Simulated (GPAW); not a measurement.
Crystal: Sr.

```
CELL_PARAMETERS angstrom
0.00000 3.04235 3.04235
3.04235 0.00000 3.04235
3.04235 3.04235 0.00000
ATOMIC_POSITIONS crystal
Sr 0.00000 0.00000 0.00000
```

- Program: GPAW 26.7.0
- Task: relaxation of cell and atoms
- Functional: PBEsol
- Potentials or basis: PAW data sets generated in the run's folder for this functional
- Cutoff: 600 eV
- Basis: pw
- k mesh: 8 × 8 × 8
- Occupations: fermi-dirac, width 0.05 eV
- Spin: no spin polarisation

At the start: pressure -0.9 GPa; volume 56.32 Å³/atom.

Question: Where does the relaxation end?

Answer: Over 3 steps the energy falls by 12.4 meV/atom and the volume is 51.89 Å³/atom (-7.9 %); space group Fm-3m (No. 225, to 0.05 Å).

The path:
| step | energy change (eV) | largest force (eV/Å) | pressure (GPa) | volume (Å³) |
| --- | --- | --- | --- | --- |
| 1 | 0.0000 | 0.0000 | -0.85 | 56.32 |
| 2 | -0.0036 | 0.0000 | -0.73 | 55.60 |
| 3 | -0.0124 | 0.0000 | 0.05 | 51.89 |

Final structure:
```
Sr
1.0
     0.00000    2.96033    2.96033
     2.96033    0.00000    2.96033
     2.96033    2.96033    0.00000
Sr
1
Cartesian
  0.0000 0.0000 0.0000
```

Caveat: the real-space grid changes only in steps as the cell moves.

Run time: the PBEsol cell relaxation behind this needed 32 s of wall time on one thread of Arm Neoverse V1. The host was shared with other jobs, which can slow a run.
